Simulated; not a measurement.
# TaTiC$_{2}$: do energies and stresses tell the same story?

All numbers below come from DFT PBE, scalar-relativistic, plane waves, PAW.

Plane waves to 420 eV, a k mesh through Γ of 15×15×15 on the computed 4-atom cell and Gaussian smearing (0.10 eV); no spin polarisation.

Relaxed cell: R-3m, a = 3.122 Å, b = 3.122 Å, c = 15.236 Å, α = 90.00°, β = 90.00°, γ = 120.00°, 4 atoms in the primitive cell. Whether it is the stable form of this composition wasn't checked.

Energies at zero smearing and pressures from the stress tensor, at volumes with shape and atoms relaxed:
```csv
V (Å³/atom),E − E(first) (meV/atom),P (GPa)
9.430,0.00,47.11
9.751,-79.46,32.47
10.073,-131.70,19.94
10.394,-160.65,9.21
10.716,-169.65,0.01
11.037,-161.54,-7.88
11.358,-138.77,-14.63
11.787,-89.21,-22.14
```

**Question.** Check P = −dE/dV between neighbouring volumes, and get the bulk modulus from the pressures alone.

**Answer.** With 1 eV/Å³ = 160.2 GPa:
| middle V (Å³/atom) | −ΔE/ΔV (GPa) | mean P (GPa) |
| --- | --- | --- |
| 9.590 | 39.601 | 39.791 |
| 9.912 | 26.039 | 26.202 |
| 10.233 | 14.429 | 14.572 |
| 10.555 | 4.484 | 4.607 |
| 10.876 | -4.042 | -3.934 |
| 11.198 | -11.348 | -11.253 |
| 11.573 | -18.524 | -18.384 |

The two differ by 0.19 GPa at most. The mean of two end pressures misses the average over a step by about ΔV² P″/12, up to 0.19 GPa here; with that taken off 0.01 GPa remains. Around V = 10.716 Å³/atom, the two neighbours give B = −V ΔP/ΔV = 10.716 × 17.08 / 0.643 = 284.7 GPa, against B0 = 283.3 GPa from the Birch–Murnaghan fit of the energies.

Spin–orbit coupling is left out, which can shift energies with elements as heavy as these.

Cost: 9 runs of about 16 core-minutes in all, on Intel Xeon Platinum 8175M (Skylake/Cascade Lake) (shared hosts).